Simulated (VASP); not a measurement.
Here is a VASP 6.6.1 calculation.

File run.py:

```python
from ase.calculators.vasp import Vasp
from ase.dft.bandgap import bandgap
from ase.io import read

atoms = read('TaP.cif')
calc = Vasp(
    directory='calc',
    xc='lda',
    pp='LDA',
    setups='materialsproject',
    prec='Accurate',
    encut=520,
    ediff=1e-06,
    ismear=0,
    sigma=0.1,
    lreal=False,
    lasph=True,
    nelm=80,
    algo='Fast',
    isif=2,
    lwave=False,
    lcharg=False,
    kpts=[9, 9, 8],
    gamma=True,
    nbands=15,
)
atoms.calc = calc

print('energy (eV):', atoms.get_potential_energy())
print('free energy (eV):', atoms.get_potential_energy(force_consistent=True))
print('forces (eV/A):')
print(atoms.get_forces())
print('stress (eV/A^3, Voigt):', atoms.get_stress())
print('Fermi level (eV):', calc.get_fermi_level())
gap, top, bottom = bandgap(calc)
print('band gap (eV):', gap, 'from (spin, k, band)', top, 'to', bottom)
```

TaP.cif

```cif
data_TaP
_cell_length_a 3.32030220
_cell_length_b 3.32030220
_cell_length_c 3.31201095
_cell_angle_alpha 90.00000000
_cell_angle_beta 90.00000000
_cell_angle_gamma 120.00000000
_space_group_name_H-M_alt 'P1'
_space_group_name_Hall 'P 1'
_space_group_IT_number 1
loop_
_space_group_symop_operation_xyz
'x,y,z'
loop_
_atom_site_label
_atom_site_type_symbol
_atom_site_symmetry_multiplicity
_atom_site_Wyckoff_symbol
_atom_site_fract_x
_atom_site_fract_y
_atom_site_fract_z
_atom_site_occupancy
Ta1 Ta 1 a 0.6666666667 0.3333333333 0.0000000000 1
P1 P 1 a 0.0000000000 0.0000000000 0.5000000000 1
```

Potentials or basis: VASP PAW LDA potentials, release 64 (Ta_pv, P).

The run is started by

```bash
$ python run.py
```

(1) What does it give for the pressure?

(2) Predict the band gap on the k mesh.

Answers

(1) -7.2 GPa.

(2) none (metal or under the smearing width).

The LDA single point behind this (2 atoms in its input) took 20 s of wall time on one MPI rank of Intel Xeon Platinum 8559C (Emerald Rapids). The host was shared, so the time is rough.
